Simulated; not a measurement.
**PHPbO4: field gradients at two levels of theory**

Cell: a computed structure from the Materials Project (it need not be an observed phase), atoms as given.

```cif
data_PHPbO4
_symmetry_space_group_name_H-M 'P2/c'
_symmetry_Int_Tables_number 13
_cell_length_a 4.7970
_cell_length_b 6.6660
_cell_length_c 5.8509
_cell_angle_alpha 90.000
_cell_angle_beta 97.059
_cell_angle_gamma 90.000
loop_
_atom_site_label
_atom_site_type_symbol
_atom_site_symmetry_multiplicity
_atom_site_Wyckoff_symbol
_atom_site_fract_x
_atom_site_fract_y
_atom_site_fract_z
H H 2 a 0.0000 0.0000 0.5000
P P 2 e 0.0000 0.7113 0.2500
Pb Pb 2 f 0.5000 0.3005 0.2500
O7 O 4 g 0.7579 0.5813 0.1286
O11 O 4 g 0.8822 0.8467 0.4345
```

One atom of each set is listed.

First run. All values are calculated (DFT, PBE, plane waves and PAW, scalar-relativistic, 420 eV cutoff, Γ-centred 4×3×4 k-points, Fermi–Dirac smearing 0.02 eV), not measured.

| site | V_zz (10²¹ V/m²) | η |
| --- | --- | --- |
| H | 0.52 | 0.42 |
| P | 1.06 | 0.45 |
| Pb | -17.03 | 0.60 |
| O7 | 9.22 | 0.65 |
| O11 | 9.51 | 0.54 |

Second run. The same atoms and settings, except that spin–orbit coupling is included (fully relativistic PAW files).

**Question.** What does the second run give?

**Answer.** 

```tsv
site	V_zz	η	change of V_zz
H	0.53	0.42	+0.01
P	1.02	0.41	-0.04
Pb	-17.89	0.58	-0.86
O7	9.17	0.70	-0.05
O11	9.52	0.54	+0.01
```

The largest change of V_zz is on Pb, from -17.03 to -17.89. In per cent, |V_zz| changes by +1 on H, -4 on P, +5 on Pb, -1 to 0 on O (all sites that start above 0.5).

Timing: of two timed runs behind this (inputs of 14 atoms), the shorter took 19 s of wall time and the longer 2.3 min, on one thread of Intel Xeon Platinum 8259CL (Skylake/Cascade Lake). Launch command: `dft run input.yaml --threads 1 --pin off --max-ram 2560MiB --backend cpu --events-out ev --progress --plain --runs-dir out`. The hosts were shared, so the times are rough. The program was a development build.
